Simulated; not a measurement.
## How far is PAW off for ZrRh?

```
CELL_PARAMETERS angstrom
3.29500 0.00000 0.00000
0.00000 3.29500 0.00000
0.00000 0.00000 3.29500
ATOMIC_POSITIONS crystal
Zr 0.50000 0.50000 0.50000
Rh 0.00000 0.00000 0.00000
```

Atom numbers follow the list: Zr1, Rh2.

The cell is COD entry 1523579, as deposited and not checked against the literature; nothing was relaxed.

Spin polarisation is left out, and whether a magnetic state lies lower isn't shown here.

Levels of theory: DFT, r2SCAN, PAW with the program's default frozen-core files, scalar-relativistic; DFT, r2SCAN, all-electron LAPW, scalar-relativistic.

For PAW: a Γ-centred 11×11×11 k mesh, Fermi–Dirac smearing of 0.05 eV, cutoff 500 eV, no spin polarisation; the PAW files were made with PBE, and the program remakes their frozen cores for this functional. LAPW targets a basis error of 1 meV/atom. The runs share mesh, smearing and spin set-up. Plane-wave (PAW) pressures include the program's estimate of the Pulay term.

Stress and pressure are positive in compression.

Levels count from the Fermi level.

| quantity | PAW | LAPW |
| --- | --- | --- |
| pressure (GPa) | -1.99 | -1.99 |
| highest filled level at Γ (eV) | -2.446 | -2.444 |
| lowest empty level at Γ (eV) | 1.188 | 1.190 |
| highest filled level at M (eV) | -0.250 | -0.250 |
| lowest empty level at M (eV) | 1.051 | 1.050 |

Time and hardware: of two timed runs behind this (inputs of 2 atoms), the shorter took 11 s of wall time and the longer 28 s, on one thread of Arm Neoverse V1. Launch command: `dft run input.yaml --threads 1 --pin off --max-ram 2048MiB --backend cpu --events-out ev --progress --plain --runs-dir out`. The hosts were shared with other jobs. The program was a development build.
